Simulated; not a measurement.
EuNiGe3:

```xyz
5
Lattice="-2.1658 2.1658 4.9065 2.1658 -2.1658 4.9065 2.1658 2.1658 -4.9065" Properties=species:S:1:pos:R:3 pbc="T T T"
Eu    0.0000    0.0000    0.0160
Ge    0.0000    0.0000    5.7228
Ge    0.0000    2.1658    2.4275
Ge    2.1658    0.0000    2.4275
Ni    0.0000    0.0000    3.3947
```

The cell is a database's computed one.

```yaml
Program: an electronic-structure code
Task: relaxation of cell and atoms
Functional: BLYP
Dispersion: D4
Potentials_or_basis: built-in PAW
Cutoff: "420 eV (not typed: the program's choice for these potentials)"
k_mesh: 9 × 9 × 9
Occupations: fermi-dirac, width 0.05 eV
Spin: collinear spin, ferromagnetic start
Starting_moments: "[7.0, 0.0, 0.0, 0.0, 1.0] μB"
```

At the start: volume 18.41 Å³/atom.

Q: Where does the relaxation end?

A: It ends after 6 steps and the volume is 18.88 Å³/atom (+2.5 %); space group I4mm (No. 107, to 0.05 Å); moment 6.76 μB per cell.

The path:
```
step  energy change (eV)  largest force (eV/Å)  volume (Å³)
   1              0.0000                0.1523        92.06
   2             -0.0142                0.0669        94.26
   3             -0.0147                0.0352        94.39
   4             -0.0148                0.0101        94.40
   5             -0.0148                0.0012        94.40
   6             -0.0158                0.0012        94.40
```

Final structure:
```yaml
crystal:
  lattice:
    - [-2.18465, 2.18465, 4.94482]
    - [2.18465, -2.18465, 4.94482]
    - [2.18465, 2.18465, -4.94482]
  atoms:
    - { symbol: Eu, position: [0.00252, 0.00252, 0.00000] }
    - { symbol: Ge, position: [0.58173, 0.58173, 0.00000] }
    - { symbol: Ge, position: [0.74758, 0.24758, 0.50000] }
    - { symbol: Ge, position: [0.24758, 0.74758, 0.50000] }
    - { symbol: Ni, position: [0.34609, 0.34609, 0.00000] }
```

Caveat: the plane-wave basis is chosen anew once the cell has moved, so the energies of steps on either side of that aren't comparable; without U or exact exchange the f levels are misplaced, which can close gaps and shift moments and volumes; the PAW data sets come from PBE, with cores solved anew for the run's functional, which leaves a small shift of forces and pressure.

Timing: the BLYP+D4 cell relaxation behind this (5 atoms in its input) took 2.4 min of wall time on 2 threads of Intel Xeon 6975P-C (Granite Rapids), with a peak memory of 0.82 GiB. Launch command: `dft run input.yaml --threads 2 --pin off --max-ram 5632MiB --backend cpu --events-out ev --progress --plain --runs-dir out`. The host was shared, and the program was a development build.
